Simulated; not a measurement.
Band table of LiRhO₂

```
Li Rh O
1.0
     1.51000    0.87180    4.76667
    -1.51000    0.87180    4.76667
     0.00000   -1.74360    4.76667
Li Rh O
1 1 2
Direct
  0.50000 0.50000 0.50000
  0.00000 0.00000 0.00000
  0.25000 0.25000 0.25000
  0.75000 0.75000 0.75000
```

Atom numbers follow the list: Li1, Rh2, O3, O4.

The cell comes from COD entry 1008161, which wasn't checked; take it as a given geometry. Its inner coordinates are ideal values, not refined ones.

All numbers below come from DFT, PBE, all-electron LAPW, scalar-relativistic.

The runs use a Γ-centred 14×14×14 k mesh, Fermi–Dirac smearing of 0.08 eV, basis error target 1 meV/atom, no spin polarisation.

Path points, in fractions of the reciprocal vectors: Γ (0.000, 0.000, 0.000), T (0.500, 0.500, 0.500), H2 (0.811, 0.189, 0.500), H0 (0.500, -0.189, 0.189), L (0.500, 0.000, 0.000), S0 (0.344, -0.344, 0.000), S2 (0.656, 0.000, 0.344), F (0.500, 0.000, 0.500). Levels in eV from the valence-band top; bands 16 to 30, counted from the lowest band of the run. The gap is 1.18 eV.

```
# k(1/Å) point b16 b17 b18 b19 b20 b21 b22 b23 b24 b25 b26 b27 b28 b29 b30
0.000 Γ -19.32 -18.12 -6.91 -5.54 -5.54 -2.49 -2.49 -2.26 -1.68 -1.68 -0.62 1.88 1.88 4.02 6.54
0.047 - -19.32 -18.12 -6.90 -5.54 -5.54 -2.50 -2.50 -2.29 -1.68 -1.68 -0.62 1.88 1.88 4.03 6.54
0.094 - -19.31 -18.13 -6.87 -5.54 -5.54 -2.50 -2.50 -2.35 -1.67 -1.67 -0.61 1.88 1.88 4.07 6.57
0.141 - -19.30 -18.15 -6.82 -5.53 -5.53 -2.51 -2.51 -2.45 -1.67 -1.67 -0.60 1.88 1.88 4.13 6.61
0.188 - -19.28 -18.17 -6.76 -5.53 -5.53 -2.58 -2.52 -2.52 -1.67 -1.67 -0.59 1.88 1.88 4.21 6.66
0.235 - -19.26 -18.20 -6.68 -5.52 -5.52 -2.73 -2.54 -2.54 -1.67 -1.67 -0.58 1.88 1.88 4.31 6.73
0.282 - -19.24 -18.23 -6.59 -5.52 -5.52 -2.90 -2.55 -2.55 -1.67 -1.67 -0.57 1.89 1.89 4.42 6.80
0.330 - -19.21 -18.27 -6.48 -5.51 -5.51 -3.08 -2.57 -2.57 -1.66 -1.66 -0.57 1.89 1.89 4.53 6.87
0.377 - -19.18 -18.31 -6.37 -5.50 -5.50 -3.27 -2.58 -2.58 -1.66 -1.66 -0.57 1.89 1.89 4.65 6.94
0.424 - -19.15 -18.34 -6.25 -5.50 -5.50 -3.45 -2.60 -2.60 -1.66 -1.66 -0.58 1.89 1.89 4.76 7.00
0.471 - -19.12 -18.38 -6.13 -5.49 -5.49 -3.62 -2.61 -2.61 -1.66 -1.66 -0.58 1.90 1.90 4.87 7.06
0.518 - -19.09 -18.42 -6.01 -5.49 -5.49 -3.78 -2.62 -2.62 -1.66 -1.66 -0.59 1.90 1.90 4.96 7.11
0.565 - -19.06 -18.44 -5.92 -5.48 -5.48 -3.91 -2.63 -2.63 -1.66 -1.66 -0.59 1.90 1.90 5.02 7.14
0.612 - -19.05 -18.46 -5.85 -5.48 -5.48 -3.99 -2.63 -2.63 -1.66 -1.66 -0.59 1.90 1.90 5.07 7.16
0.659 T -19.04 -18.47 -5.83 -5.48 -5.48 -4.02 -2.64 -2.64 -1.66 -1.66 -0.59 1.90 1.90 5.08 7.17
0.752 - -19.03 -18.47 -5.81 -5.53 -5.47 -3.96 -2.77 -2.71 -1.61 -1.60 -0.57 1.86 1.90 5.14 7.24
0.844 - -18.99 -18.47 -5.75 -5.66 -5.43 -3.80 -3.09 -2.89 -1.49 -1.48 -0.49 1.76 1.90 5.30 7.43
0.936 - -18.93 -18.47 -5.82 -5.65 -5.38 -3.59 -3.48 -3.14 -1.40 -1.35 -0.39 1.63 1.89 5.56 7.71
1.029 - -18.85 -18.47 -5.98 -5.54 -5.31 -3.86 -3.48 -3.32 -1.34 -1.21 -0.28 1.49 1.86 5.91 8.05
1.121 - -18.76 -18.47 -6.11 -5.42 -5.28 -4.18 -3.74 -3.16 -1.30 -1.10 -0.19 1.38 1.83 6.30 8.40
1.214 - -18.66 -18.47 -6.20 -5.39 -5.28 -4.33 -4.04 -3.01 -1.28 -1.01 -0.13 1.32 1.79 6.73 8.72
1.306 - -18.55 -18.47 -6.26 -5.58 -5.19 -4.34 -4.32 -2.92 -1.26 -0.93 -0.10 1.32 1.75 7.16 9.00
1.399 - -18.46 -18.45 -6.27 -5.81 -5.12 -4.62 -4.22 -2.89 -1.23 -0.87 -0.10 1.37 1.73 7.60 9.21
1.491 - -18.45 -18.36 -6.24 -6.02 -5.08 -4.88 -4.11 -2.93 -1.20 -0.80 -0.14 1.46 1.73 8.03 9.38
1.584 - -18.43 -18.29 -6.17 -6.16 -5.10 -5.09 -4.02 -3.01 -1.15 -0.72 -0.19 1.55 1.74 8.46 9.50
1.676 - -18.41 -18.23 -6.24 -6.07 -5.28 -5.14 -3.98 -3.13 -1.11 -0.64 -0.24 1.64 1.77 8.90 9.59
1.768 - -18.38 -18.21 -6.24 -5.97 -5.38 -5.24 -4.00 -3.27 -1.08 -0.56 -0.28 1.72 1.80 9.35 9.68
1.861 - -18.34 -18.20 -6.16 -5.93 -5.38 -5.36 -4.09 -3.42 -1.04 -0.49 -0.30 1.78 1.84 9.77 9.80
1.953 H2 -18.30 -18.22 -6.02 -5.95 -5.54 -5.21 -4.23 -3.57 -1.00 -0.43 -0.31 1.81 1.87 9.87 10.19
1.987 - -18.30 -18.22 -6.01 -5.95 -5.56 -5.18 -4.25 -3.59 -1.00 -0.42 -0.31 1.81 1.87 9.86 10.25
2.020 - -18.29 -18.23 -6.00 -5.93 -5.58 -5.15 -4.27 -3.60 -1.00 -0.42 -0.32 1.81 1.88 9.83 10.34
2.054 - -18.29 -18.23 -6.01 -5.92 -5.60 -5.12 -4.30 -3.61 -0.99 -0.41 -0.32 1.82 1.87 9.80 10.43
2.087 - -18.28 -18.24 -6.01 -5.90 -5.61 -5.09 -4.33 -3.62 -0.99 -0.40 -0.33 1.83 1.87 9.78 10.54
2.120 - -18.27 -18.25 -6.01 -5.89 -5.63 -5.07 -4.36 -3.62 -0.99 -0.39 -0.33 1.84 1.87 9.76 10.63
2.154 - -18.27 -18.25 -6.01 -5.88 -5.64 -5.05 -4.38 -3.63 -0.99 -0.39 -0.33 1.85 1.86 9.75 10.70
2.187 - -18.26 -18.25 -6.02 -5.87 -5.64 -5.04 -4.39 -3.63 -0.99 -0.39 -0.33 1.85 1.86 9.74 10.73
2.221 - -18.27 -18.25 -6.01 -5.88 -5.64 -5.05 -4.38 -3.63 -0.99 -0.39 -0.33 1.85 1.86 9.75 10.70
2.254 - -18.27 -18.25 -6.01 -5.89 -5.63 -5.07 -4.36 -3.62 -0.99 -0.39 -0.33 1.84 1.87 9.76 10.63
2.287 - -18.28 -18.24 -6.01 -5.90 -5.61 -5.09 -4.33 -3.62 -0.99 -0.40 -0.33 1.83 1.87 9.78 10.54
2.321 - -18.29 -18.23 -6.01 -5.92 -5.60 -5.12 -4.30 -3.61 -0.99 -0.41 -0.32 1.82 1.87 9.80 10.43
2.354 - -18.29 -18.23 -6.00 -5.93 -5.58 -5.15 -4.27 -3.60 -1.00 -0.42 -0.32 1.81 1.88 9.83 10.34
2.388 - -18.30 -18.22 -6.01 -5.95 -5.56 -5.18 -4.25 -3.59 -1.00 -0.42 -0.31 1.81 1.87 9.86 10.25
2.421 H0 -18.30 -18.22 -6.02 -5.95 -5.54 -5.21 -4.23 -3.57 -1.00 -0.43 -0.31 1.81 1.87 9.87 10.19
2.477 - -18.28 -18.24 -5.96 -5.92 -5.64 -5.08 -4.32 -3.67 -0.98 -0.40 -0.32 1.81 1.89 9.94 10.36
2.533 - -18.27 -18.25 -5.98 -5.87 -5.68 -4.93 -4.42 -3.77 -0.96 -0.37 -0.33 1.82 1.90 10.01 10.43
2.590 - -18.30 -18.22 -5.98 -5.93 -5.61 -4.78 -4.50 -3.87 -0.95 -0.35 -0.32 1.82 1.91 10.08 10.42
2.646 - -18.33 -18.20 -6.04 -5.97 -5.51 -4.62 -4.54 -3.97 -0.96 -0.34 -0.31 1.82 1.92 10.13 10.34
2.702 - -18.37 -18.17 -6.15 -5.96 -5.46 -4.52 -4.47 -4.07 -1.00 -0.34 -0.28 1.82 1.91 10.12 10.24
2.758 - -18.41 -18.15 -6.26 -5.93 -5.46 -4.42 -4.35 -4.13 -1.05 -0.34 -0.25 1.82 1.91 10.03 10.12
2.814 - -18.44 -18.12 -6.36 -5.88 -5.50 -4.36 -4.26 -4.08 -1.13 -0.35 -0.20 1.83 1.89 9.86 9.99
2.870 - -18.48 -18.10 -6.46 -5.83 -5.55 -4.45 -4.07 -3.96 -1.22 -0.36 -0.16 1.84 1.87 9.65 9.86
2.927 - -18.51 -18.08 -6.55 -5.77 -5.61 -4.55 -3.86 -3.83 -1.32 -0.38 -0.12 1.85 1.86 9.45 9.75
2.983 - -18.53 -18.07 -6.62 -5.70 -5.67 -4.66 -3.72 -3.65 -1.43 -0.41 -0.08 1.82 1.87 9.26 9.65
3.039 - -18.55 -18.06 -6.68 -5.71 -5.63 -4.76 -3.63 -3.45 -1.55 -0.43 -0.05 1.80 1.89 9.11 9.56
3.095 - -18.57 -18.05 -6.73 -5.75 -5.56 -4.85 -3.56 -3.29 -1.65 -0.44 -0.02 1.78 1.91 8.99 9.50
3.151 - -18.58 -18.04 -6.75 -5.77 -5.50 -4.92 -3.52 -3.17 -1.73 -0.46 -0.01 1.77 1.92 8.92 9.46
3.207 L -18.58 -18.04 -6.76 -5.78 -5.48 -4.95 -3.50 -3.13 -1.75 -0.46 0.00 1.76 1.92 8.89 9.45
3.295 - -18.58 -18.05 -6.72 -5.80 -5.47 -4.92 -3.53 -3.14 -1.74 -0.46 0.00 1.76 1.92 8.74 9.58
3.382 - -18.59 -18.08 -6.61 -5.86 -5.45 -4.87 -3.58 -3.18 -1.71 -0.45 0.00 1.73 1.90 8.42 9.81
3.469 - -18.60 -18.12 -6.43 -5.91 -5.42 -4.86 -3.61 -3.24 -1.66 -0.45 -0.01 1.70 1.88 8.05 10.01
3.556 - -18.64 -18.16 -6.24 -5.91 -5.39 -4.94 -3.54 -3.31 -1.61 -0.46 -0.04 1.65 1.85 7.63 10.07
3.644 - -18.69 -18.19 -6.17 -5.73 -5.35 -5.11 -3.38 -3.36 -1.55 -0.48 -0.08 1.60 1.82 7.18 9.88
3.731 - -18.77 -18.20 -6.19 -5.47 -5.33 -5.24 -3.39 -3.16 -1.50 -0.53 -0.15 1.55 1.80 6.71 9.52
3.818 - -18.86 -18.20 -6.24 -5.53 -5.33 -4.95 -3.38 -2.93 -1.46 -0.61 -0.23 1.51 1.79 6.22 9.07
3.905 - -18.96 -18.18 -6.33 -5.64 -5.34 -4.54 -3.32 -2.72 -1.42 -0.73 -0.32 1.49 1.79 5.74 8.59
3.992 - -19.06 -18.17 -6.46 -5.68 -5.38 -4.10 -3.22 -2.54 -1.41 -0.88 -0.40 1.50 1.80 5.29 8.09
4.080 - -19.15 -18.15 -6.60 -5.67 -5.42 -3.67 -3.07 -2.40 -1.41 -1.05 -0.48 1.56 1.82 4.87 7.62
4.167 - -19.22 -18.14 -6.73 -5.63 -5.47 -3.26 -2.90 -2.32 -1.45 -1.24 -0.54 1.65 1.84 4.52 7.19
4.254 - -19.28 -18.13 -6.82 -5.59 -5.51 -2.89 -2.72 -2.29 -1.53 -1.44 -0.58 1.76 1.86 4.25 6.85
4.341 - -19.31 -18.12 -6.89 -5.55 -5.53 -2.61 -2.56 -2.27 -1.62 -1.60 -0.61 1.85 1.87 4.08 6.62
4.429 Γ -19.32 -18.12 -6.91 -5.54 -5.54 -2.49 -2.49 -2.26 -1.68 -1.68 -0.62 1.88 1.88 4.02 6.54
4.531 - -19.31 -18.12 -6.88 -5.56 -5.53 -2.65 -2.59 -2.27 -1.59 -1.59 -0.61 1.83 1.87 4.10 6.65
4.633 - -19.26 -18.13 -6.80 -5.60 -5.50 -3.00 -2.82 -2.27 -1.43 -1.42 -0.57 1.73 1.84 4.33 6.97
4.736 - -19.18 -18.14 -6.66 -5.66 -5.45 -3.41 -3.11 -2.32 -1.31 -1.22 -0.51 1.64 1.79 4.68 7.43
4.838 - -19.09 -18.16 -6.48 -5.70 -5.42 -3.82 -3.42 -2.44 -1.22 -1.03 -0.44 1.60 1.73 5.12 8.00
4.941 - -18.97 -18.18 -6.27 -5.73 -5.43 -4.17 -3.72 -2.65 -1.16 -0.86 -0.35 1.66 1.66 5.61 8.62
5.043 - -18.84 -18.20 -6.03 -5.73 -5.51 -4.42 -4.01 -2.93 -1.13 -0.72 -0.27 1.59 1.78 6.13 9.25
5.145 - -18.71 -18.22 -5.81 -5.70 -5.65 -4.56 -4.27 -3.24 -1.09 -0.60 -0.21 1.55 1.94 6.65 9.88
5.248 - -18.59 -18.24 -5.91 -5.66 -5.50 -4.63 -4.47 -3.56 -1.06 -0.50 -0.19 1.53 2.09 7.18 10.43
5.350 - -18.48 -18.26 -6.07 -5.63 -5.29 -4.69 -4.58 -3.87 -1.02 -0.43 -0.20 1.54 2.19 7.73 10.84
5.452 - -18.38 -18.26 -6.17 -5.66 -5.18 -4.70 -4.58 -4.13 -0.98 -0.37 -0.23 1.57 2.23 8.29 10.97
5.555 - -18.32 -18.27 -6.19 -5.72 -5.25 -4.60 -4.59 -4.24 -0.96 -0.34 -0.28 1.63 2.19 8.89 10.85
5.657 - -18.27 -18.27 -6.13 -5.80 -5.43 -4.74 -4.49 -4.10 -0.95 -0.33 -0.32 1.69 2.10 9.51 10.60
5.760 - -18.26 -18.26 -6.01 -5.85 -5.63 -4.90 -4.41 -3.87 -0.95 -0.37 -0.31 1.77 1.97 10.14 10.24
5.862 S0 -18.26 -18.25 -6.02 -5.87 -5.64 -5.04 -4.39 -3.63 -0.99 -0.39 -0.33 1.85 1.86 9.74 10.73
5.894 - -18.26 -18.25 -6.01 -5.88 -5.65 -5.04 -4.38 -3.64 -0.98 -0.39 -0.33 1.85 1.86 9.77 10.69
5.926 - -18.27 -18.25 -6.00 -5.88 -5.65 -5.04 -4.38 -3.65 -0.98 -0.39 -0.33 1.84 1.87 9.81 10.63
5.958 - -18.27 -18.25 -5.99 -5.88 -5.65 -5.04 -4.37 -3.66 -0.98 -0.39 -0.33 1.83 1.88 9.84 10.56
5.990 - -18.27 -18.25 -5.98 -5.89 -5.66 -5.04 -4.36 -3.68 -0.98 -0.39 -0.33 1.82 1.89 9.88 10.49
6.022 - -18.27 -18.25 -5.97 -5.89 -5.66 -5.04 -4.36 -3.69 -0.97 -0.39 -0.32 1.82 1.89 9.92 10.44
6.053 - -18.27 -18.25 -5.97 -5.90 -5.66 -5.04 -4.35 -3.69 -0.97 -0.39 -0.32 1.82 1.89 9.94 10.40
6.085 - -18.27 -18.25 -5.97 -5.90 -5.66 -5.04 -4.35 -3.69 -0.97 -0.39 -0.32 1.82 1.89 9.95 10.38
6.117 - -18.27 -18.25 -5.97 -5.90 -5.66 -5.04 -4.35 -3.69 -0.97 -0.39 -0.32 1.82 1.89 9.94 10.40
6.149 - -18.27 -18.25 -5.97 -5.89 -5.66 -5.04 -4.36 -3.69 -0.97 -0.39 -0.32 1.82 1.89 9.92 10.44
6.181 - -18.27 -18.25 -5.98 -5.89 -5.66 -5.04 -4.36 -3.68 -0.98 -0.39 -0.33 1.82 1.89 9.88 10.49
6.213 - -18.27 -18.25 -5.99 -5.88 -5.65 -5.04 -4.37 -3.66 -0.98 -0.39 -0.33 1.83 1.88 9.84 10.56
6.245 - -18.27 -18.25 -6.00 -5.88 -5.65 -5.04 -4.38 -3.65 -0.98 -0.39 -0.33 1.84 1.87 9.81 10.63
6.277 - -18.26 -18.25 -6.01 -5.88 -5.65 -5.04 -4.38 -3.64 -0.98 -0.39 -0.33 1.85 1.86 9.77 10.69
6.309 S2 -18.26 -18.25 -6.02 -5.87 -5.64 -5.04 -4.39 -3.63 -0.99 -0.39 -0.33 1.85 1.86 9.74 10.73
6.355 - -18.27 -18.25 -6.10 -5.87 -5.54 -5.10 -4.39 -3.52 -1.02 -0.38 -0.35 1.81 1.90 9.48 10.96
6.401 - -18.28 -18.25 -6.20 -5.86 -5.41 -5.15 -4.40 -3.43 -1.07 -0.37 -0.37 1.78 1.95 9.21 11.13
6.447 - -18.30 -18.24 -6.31 -5.85 -5.27 -5.19 -4.42 -3.35 -1.13 -0.39 -0.34 1.77 1.99 8.93 11.09
6.494 - -18.31 -18.24 -6.41 -5.82 -5.22 -5.11 -4.43 -3.29 -1.21 -0.41 -0.31 1.78 2.04 8.64 11.06
6.540 - -18.33 -18.23 -6.51 -5.80 -5.25 -4.96 -4.44 -3.24 -1.30 -0.43 -0.28 1.80 2.08 8.36 11.03
6.586 - -18.34 -18.23 -6.60 -5.76 -5.27 -4.82 -4.43 -3.22 -1.40 -0.45 -0.24 1.84 2.12 8.09 10.94
6.632 - -18.36 -18.22 -6.68 -5.73 -5.29 -4.72 -4.38 -3.21 -1.51 -0.46 -0.20 1.89 2.16 7.82 10.84
6.678 - -18.37 -18.22 -6.76 -5.70 -5.29 -4.68 -4.27 -3.21 -1.63 -0.47 -0.16 1.95 2.19 7.58 10.75
6.725 - -18.39 -18.21 -6.82 -5.68 -5.29 -4.67 -4.12 -3.23 -1.76 -0.47 -0.13 2.02 2.22 7.36 10.66
6.771 - -18.40 -18.21 -6.88 -5.66 -5.28 -4.68 -3.96 -3.26 -1.88 -0.47 -0.10 2.08 2.25 7.17 10.58
6.817 - -18.41 -18.21 -6.92 -5.64 -5.26 -4.69 -3.81 -3.29 -2.00 -0.47 -0.08 2.14 2.27 7.01 10.52
6.863 - -18.41 -18.21 -6.95 -5.63 -5.25 -4.70 -3.69 -3.31 -2.10 -0.46 -0.06 2.19 2.28 6.89 10.48
6.910 - -18.42 -18.21 -6.97 -5.63 -5.24 -4.70 -3.61 -3.33 -2.17 -0.46 -0.05 2.22 2.29 6.81 10.45
6.956 F -18.42 -18.21 -6.98 -5.63 -5.23 -4.71 -3.58 -3.33 -2.19 -0.46 -0.05 2.23 2.29 6.79 10.44
```

The run behind this (4 atoms in its input) took 3.3 min on one thread of Arm Neoverse V1, with a peak memory of 1.8 GiB. Command: `dft run input.yaml --threads 1 --pin off --max-ram 3072MiB --backend cpu --events-out ev --progress --plain --runs-dir out`. The host was shared with other jobs. The program was a development build.
